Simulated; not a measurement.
Clean, relaxed (100) surface of GaN, space group P6_3mc (No. 186) (top face towards +c; atoms held fixed, by place in the list: 1, 2, 3, 4, 5, 6, 7, 8, 9, 10, 11, 12):

```
CELL_PARAMETERS angstrom
6.39313 0.00000 0.00000
0.00000 5.20857 0.00000
0.00000 0.00000 23.45938
ATOMIC_POSITIONS crystal
Ga 0.50000 0.00081 0.36233
Ga 0.00000 0.00081 0.36233
N 0.50000 0.62419 0.36233
N 0.00000 0.62419 0.36233
Ga 0.75000 0.50081 0.40166
Ga 0.25000 0.50081 0.40166
N 0.75000 0.12419 0.40166
N 0.25000 0.12419 0.40166
Ga 0.75000 0.00081 0.48033
Ga 0.25000 0.00081 0.48033
N 0.75000 0.62419 0.48033
N 0.25000 0.62419 0.48033
Ga 0.00000 0.49859 0.51741
Ga 0.50000 0.49859 0.51741
N 0.00000 0.12300 0.51859
N 0.50000 0.12300 0.51859
Ga 0.00000 0.00440 0.60195
Ga 0.50000 0.00440 0.60195
N 0.00000 0.62893 0.59918
N 0.50000 0.62893 0.59918
Ga 0.25000 0.46974 0.62597
Ga 0.75000 0.46974 0.62597
N 0.25000 0.12282 0.63676
N 0.75000 0.12282 0.63676
```

Theory: DFT PBE+D3(BJ), scalar-relativistic, plane waves, PAW. Cutoff 420 eV; k points 4×5×1 on the computed 24-atom cell (Γ-centred); Gaussian smearing, width 0.05 eV; no spin polarisation. A dipole correction removes the field between periodic images along c.

With the adsorbate the run is spin-polarised, so any moments that the slab's own atoms take up count into E_ads.

Si (atom) is adsorbed on the top face, one adsorbate per 33.3 Å², and relaxed from 2 starting sites (fractions of a and b). E_ads counts from the clean slab and the free adsorbate (spin-polarised where it has unpaired electrons); negative means bound. Heights count from the highest slab atom after relaxation. Δp counts per cell along +c. Bonded neighbours lie within 1.25 times the sum of covalent radii (1.35 for H) and, on that scale, within 12 % of the closest. With the adsorbate the cell is lengthened along c to keep the vacuum.

| start | ends at | E_ads (eV) | height (Å) | shortest contact | Δp (e·Å) |
| --- | --- | --- | --- | --- | --- |
| top (N) at (0.75, 0.12) | (0.75, 0.16), 1 bonded neighbour (N), largest slab move 0.7 Å | -3.76 | 1.40 | Si–N 1.72 Å | +0.009 |
| hollow (Ga-N-N) at (0.17, 0.74) | (0.25, 0.96), 1 bonded neighbour (N), largest slab move 0.6 Å | -4.15 | 1.38 | Si–N 1.77 Å | -0.036 |

Among the sites tried, the lowest end comes from the hollow (Ga-N-N) at (0.17, 0.74) start; other sites may lie lower.

Each end is the local minimum or symmetric point that its start leads to. The slab is only 6.5 Å thick, so the energies aren't converged with thickness.

Wall times, where recorded: PBE+D3(BJ) cell relaxation (4 atoms), 4.7 s on 8 threads of Intel Xeon 6975P-C (Granite Rapids); PBE+D3(BJ) single point, 2.8 min on 4 threads (processor not recorded); PBE+D3(BJ) relaxation (3 runs, 24 to 25 atoms), 4.3 to 57 min each on 4 threads of Arm Neoverse V1. Launch command of the longest: `dft run input.yaml --threads 4 --pin off --max-ram 10240MiB --backend cpu --events-out ev --progress --plain --runs-dir out`. This isn't a like-for-like benchmark. Some hosts were shared with other jobs. The program was a development build.
